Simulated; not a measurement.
Write the native input for the program that does the following.

- Task: relaxation of cell and atoms
- Functional: PBEsol
- Dispersion: D4
- Potentials or basis: built-in PAW
- Cutoff: 420 eV (not typed: the program's choice for these potentials)
- k mesh: 8 × 8 × 6
- Occupations: fermi-dirac, width 0.05 eV
- Spin: no spin polarisation

NaBi:

```
Bi Na
1.0
     3.40520    0.00000    0.00000
     0.00000    3.40520    0.00000
     0.00000    0.00000    4.86714
Bi Na
1 1
Direct
  0.00000 0.00000 0.00000
  0.50000 0.50000 0.50000
```

The cell is a database's computed one.

One way to write it, as run:

input.yaml

```yaml
crystal:
  lattice:
    - [3.40520362, 0.0, 0.0]
    - [0.0, 3.40520362, 0.0]
    - [0.0, 0.0, 4.86713862]
  atoms:
    - { symbol: Bi, position: [0.0, 0.0, 0.0] }
    - { symbol: Na, position: [0.5, 0.5, 0.5] }
hamiltonian:
  xc: pbesol
  pseudopotentials: { kind: paw }
  dispersion: d4
kpoints:
  mp_grid: { grid: [8, 8, 6] }
scf:
  occupations: { method: fermi_dirac, width: 0.05 }
output:
  forces: true
  stress: true
  write_density: true
  write_potential: true
  elf: true
  volumetric_format: npy
relax:
  f_tol: 0.01
  max_steps: 40
  cell: { stress_tol: 0.05 }
```

Potentials or basis: built-in PAW.

Command:

```sh
$ dft run input.yaml --threads 2 --pin off --max-ram 5120MiB --backend cpu --events-out ev --progress --plain --runs-dir out
```

It gave:

```json
{
  "Relaxed volume": "27.04 Å³/atom",
  "Relaxed cell": "a = 3.362 Å, b = 3.362 Å, c = 4.785 Å, α = 90.00°, β = 90.00°, γ = 90.00°",
  "Space group after relaxing (to 0.05 Å)": "P4/mmm (No. 123)",
  "Energy gained by relaxing": "5.1 meV/atom",
  "Ionic steps": "5",
  "Pressure after relaxing": "0.0 GPa",
  "Band gap on the k mesh": "none (metal or under the smearing width)"
}
```

Caveat: the plane-wave basis is chosen anew once the cell has moved, so the energies of steps on either side of that aren't comparable; spin-orbit coupling is left out, which moves the levels of the heavy elements; pairwise dispersion overbinds metals, which lowers pressure and volume; the PAW data sets come from PBE, with cores solved anew for the run's functional, which leaves a small shift of forces and pressure.

It took 3.5 s on 2 threads of INTEL(R) XEON(R) PLATINUM 8581C CPU @ 2.30GHz (Emerald Rapids) (shared host), peak memory 0.43 GiB.
